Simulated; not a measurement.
Runs of the program on Al. Symmetry: Fm-3m, No. 225, cubic system. Conventional cell: a = 4.050 Å, b = 4.050 Å, c = 4.050 Å, α = 90.00°, β = 90.00°, γ = 90.00°. Al (site symmetry m-3m) is surrounded by 12 Al at 2.86 Å.

```tsv
task	level	potentials or basis	spin	cell	k mesh	cutoff (eV)	smearing	basis error allowed	mesh quality	gap on the mesh (eV)	pressure (GPa)	moment (μB)	V0 of scaled cells (Å³/atom)	relaxed volume (Å³/atom)	B0 (GPa)
equation of state	PBEsol	all-electron LAPW, scalar-relativistic	off	as given	11 × 11 × 11	-	fermi-dirac 0.05 eV	0.001 eV/atom	not flagged	-	-	-	16.20	-	(c)
single point	PBE	all-electron LAPW, scalar-relativistic	off	as given	11 × 11 × 11	130	gaussian 0.028 eV	0.001 eV/atom	not flagged	none	-0.5	-	-	-	-
band structure	revPBE	all-electron PAW datasets made for the crystal	collinear, ferromagnetic start	as given	11 × 11 × 11	140	cold 0.05 eV	-	not flagged	-	0.7	0.00	-	-	-
relaxation of cell and atoms	LDA	all-electron LAPW, scalar-relativistic	off	relaxed	11 × 11 × 11	-	fermi-dirac 0.05 eV	0.001 eV/atom	not flagged	-	0.0	-	-	(b)	-
single point	PBE	all-electron LAPW, scalar-relativistic	off	as given	11 × 11 × 11	130	gaussian 0.025 eV	0.001 eV/atom	not flagged	none	-0.5	-	-	-	-
single point	PBE	all-electron LAPW, scalar-relativistic	off	as given	8 × 8 × 8	115	fermi-dirac 0.03 eV	0.002 eV/atom	coarse	none	-0.4	-	-	-	-
equation of state	PBE	all-electron LAPW, scalar-relativistic	off	as given	11 × 11 × 11	-	fermi-dirac 0.05 eV	0.0005 eV/atom	not flagged	-	-	-	(a)	-	79
relaxation of cell and atoms	PBE+D3(BJ)	all-electron LAPW, scalar-relativistic	off	relaxed	11 × 11 × 11	-	fermi-dirac 0.05 eV	0.001 eV/atom	not flagged	-	0.0	-	-	15.82	-
band structure	BLYP	all-electron PAW datasets made for the crystal	collinear, ferromagnetic start	as given	11 × 11 × 11	140	gaussian 0.01 eV	-	not flagged	-	(d)	0.05	-	-	-
single point	RPBE	all-electron LAPW, scalar-relativistic	off	as given	11 × 11 × 11	130	gaussian 0.02 eV	0.001 eV/atom	not flagged	none	1.0	-	-	-	-
equation of state	r2SCAN	all-electron LAPW, scalar-relativistic	off	as given	11 × 11 × 11	-	fermi-dirac 0.05 eV	0.001 eV/atom	not flagged	-	-	-	15.97	-	90
single point	PBE	all-electron LAPW, scalar-relativistic	off	as given	6 × 6 × 6	101	fermi-dirac 0.06 eV	0.004 eV/atom	coarse	none	0.0	-	-	-	-
```

Task: Fill in the values left out.

Result: (a) 16.51; (b) 15.84; (c) 83; (d) 3.0.

Caveats: some runs use coarse meshes; the k mesh is thin for a metal, which can move the energy by tens of meV per atom (some runs).

A k mesh can miss the band edges.

A gap of «none» marks a metal or a gap under the smearing width.

Not every run made on this cell is shown here.

Time and hardware: 12 timed runs behind this took 0.93 to 25 s of wall time each (median 3.1 s), on one thread of various AMD EPYC, Arm Neoverse and Intel Xeon processors. Among them: PBE single point (4 runs), 0.93 to 1.5 s each; LDA cell relaxation, 2.5 s; PBE+D3(BJ) cell relaxation, 3.7 s; BLYP band structure, 5.3 s; PBE equation of state, 11 s; r2SCAN equation of state, 25 s. Each time covers all that its run computed. The hosts were shared, and the program was a development build.
